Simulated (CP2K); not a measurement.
## ZrC: equation of state with LDA

ZrC:

```xyz
2
Lattice="3.3446 0.0000 0.0000 1.6723 2.8965 0.0000 1.6723 0.9655 2.7309" Properties=species:S:1:pos:R:3 pbc="T T T"
Zr    3.3446    1.9310    1.3654
C     0.0000    0.0000    0.0000
```

| Property | Result |
| --- | --- |
| Program | CP2K 2026.2 |
| Task | equation of state |
| Functional | LDA |
| Potentials or basis | GTH_POTENTIALS Zr GTH-PADE-q12, C GTH-PADE-q4; TZVP-MOLOPT-PBE-GTH basis |
| Density cutoff | 6123 eV |
| k mesh | 10 × 10 × 10 |
| Occupations | fermi-dirac, width 0.05 eV |
| Spin | no spin polarisation |
| SCF solver | diagonalisation with k points |
| Quickstep method | GPW |
| EPS_DEFAULT | 1.0E-9 |
| EPS_SCF | 1.0E-6 |
| MAX_SCF | 100 |
| SCF_GUESS | ATOMIC |
| k points reduced by the point group | yes |
| Mesh centred on Gamma | yes |
| CHOLESKY | OFF |
| EPS_EIGVAL | 1.0E-7 |
| MIXING METHOD | BROYDEN_MIXING |
| MIXING ALPHA | 0.4 |
| NBUFFER | 8 |
| NGRIDS | 4 |
| Basis sets | Zr TZVP-MOLOPT-PBE-GTH-q12, C TZVP-MOLOPT-PBE-GTH-q4 |
| Potentials | Zr GTH-PADE-q12 of GTH_POTENTIALS, C GTH-PADE-q4 of GTH_POTENTIALS |
| ADDED_MOS | [13] |
| REL_CUTOFF (Ry) | 60 Ry |
| MIXING BETA (1/bohr) | 1.5 1/bohr |
| CUTOFF of the grids | 450 Ry |

The equilibrium volume is 12.47 Å³/atom (rough: see the caveat) and the bulk modulus is 248 GPa (rough).

Energy against volume, from the lowest point:
```
volume (Å³/atom)  energy (meV/atom)
          12.434               0.00
          12.699               3.05
          12.963              14.00
          13.228              32.07
          13.493              56.52
          13.757              86.71
          14.022             122.05
```

All runs of the series together: 11 min on 2 threads of Arm Neoverse V1 (shared host).

Caveat: the minimum lies near or beyond the end of the volumes run; the basis of atomic orbitals isn't converged, which shifts pressures, moduli and gaps.
